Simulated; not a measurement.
**An input for BeH2O2**

```yaml
crystal:
  lattice:
    - [4.46524335, 0.0, 0.0]
    - [0.0, 4.61134112, 0.0]
    - [0.0, 0.0, 6.95852606]
  atoms:
    - { symbol: Be, position: [0.95866853, 0.19315767, 0.87296651] }
    - { symbol: Be, position: [0.54133147, 0.80684233, 0.37296651] }
    - { symbol: Be, position: [0.45866853, 0.30684233, 0.12703349] }
    - { symbol: Be, position: [0.04133147, 0.69315767, 0.62703349] }
    - { symbol: H, position: [0.72572139, 0.59437945, 0.92262952] }
    - { symbol: H, position: [0.77427861, 0.40562055, 0.42262952] }
    - { symbol: H, position: [0.22572139, 0.90562055, 0.07737048] }
    - { symbol: H, position: [0.27427861, 0.09437945, 0.57737048] }
    - { symbol: H, position: [0.64055714, 0.9126143, 0.71422858] }
    - { symbol: H, position: [0.85944286, 0.0873857, 0.21422858] }
    - { symbol: H, position: [0.14055714, 0.5873857, 0.28577142] }
    - { symbol: H, position: [0.35944286, 0.4126143, 0.78577142] }
    - { symbol: O, position: [0.82501443, 0.60951513, 0.4451202] }
    - { symbol: O, position: [0.67498557, 0.39048487, 0.9451202] }
    - { symbol: O, position: [0.32501443, 0.89048487, 0.5548798] }
    - { symbol: O, position: [0.17498557, 0.10951513, 0.0548798] }
    - { symbol: O, position: [0.83961963, 0.89728773, 0.77340209] }
    - { symbol: O, position: [0.66038037, 0.10271227, 0.27340209] }
    - { symbol: O, position: [0.33961963, 0.60271227, 0.22659791] }
    - { symbol: O, position: [0.16038037, 0.39728773, 0.72659791] }
kpoints:
  mp_grid: { grid: [6, 5, 4] }
scf:
  occupations: { method: fermi_dirac, width: 0.02 }
  max_iter: 2
hamiltonian:
  xc: pbe
  pseudopotentials: { kind: paw }
output:
  forces: true
  stress: true
  populations: true
  efg:
    quadrupole_moments_barn: { Be: 0.05288, H: 0.00285783, O: -0.02558 }
    contact_densities: true
```

```sh
dft run input.yaml --threads 1 --pin off --max-ram 2560MiB --backend cpu --events-out ev --progress --plain --runs-dir out
```

Problem. What happens when this input is run?

Solution. No converged result was reached. The input holds a cap of too few SCF iterations. The program says:

```
Error: did not converge after 2 iterations: dr2 = 7.93e-4 (threshold 1.00e-7), under the density mixer `msr1`, which `scf.mixing.algorithm: auto` chose by the deck's other keys (type `scf.mixing.algorithm: msr1` to keep it); raise `scf.max_iter`, which need not help a stalled SCF, or adjust the mixing (`scf.mixing`) or, under a smearing, its width (`scf.occupations.width`, in either direction: another width is another result) …
```

```
SCF iter   1: F=—  HF=-5052.033522 eV  |F-HF|=—  |Δ(HF+E_count)|=         —  Δρ=2.39e-3  dr2=3.27e-3  ethr=1.77e-3  ⟨swp⟩=9.9  Hψ=20920  notcnv=0
preconditioner: auto → Resta (q_TF=auto, 2.385 Å⁻¹)  ε∞=2.8  [insulator: Δε(μ)=5.841 eV  Ē_g=18.711 eV  σ=0.020 eV  W_gap=1.00  n_scr=36 (ndim 8)  ℏωp=24.8 eV  f_vac=0.077  D(μ)=0.00/eV (n_scr^D=0)  ε∞_Penn≈2.8]
SCF iter   2: F=—  HF=-5052.032000 eV  |F-HF|=—  |Δ(HF+E_count)|=   1.52e-3  Δρ=1.17e-3  dr2=7.93e-4  ethr=5.12e-6  ⟨swp⟩=5.3  Hψ=9773  notcnv=0
```

Against a sound input the change was `scf.max_iter`: not typed → 2.

With the sound settings the run converges and gives V_zz (10²¹ V/m²) Be 0.076 (η 0.92), H5 3.57 (η 0.05), H9 3.47 (η 0.05), O13 9.92 (η 0.50), O17 9.68 (η 0.50); a site carries the number of its first atom in the input. The largest force is 0.3 eV/Å, so the atoms aren't at the calculated equilibrium and relaxing them would move these values.

Run times: of two timed runs behind this (inputs of 20 atoms; 1 unconverged or failed), the shorter lasted 25 s of wall time and the longer 36 s, on one thread of Arm Neoverse V2. The hosts were shared, so the times are rough. The program was a development build.
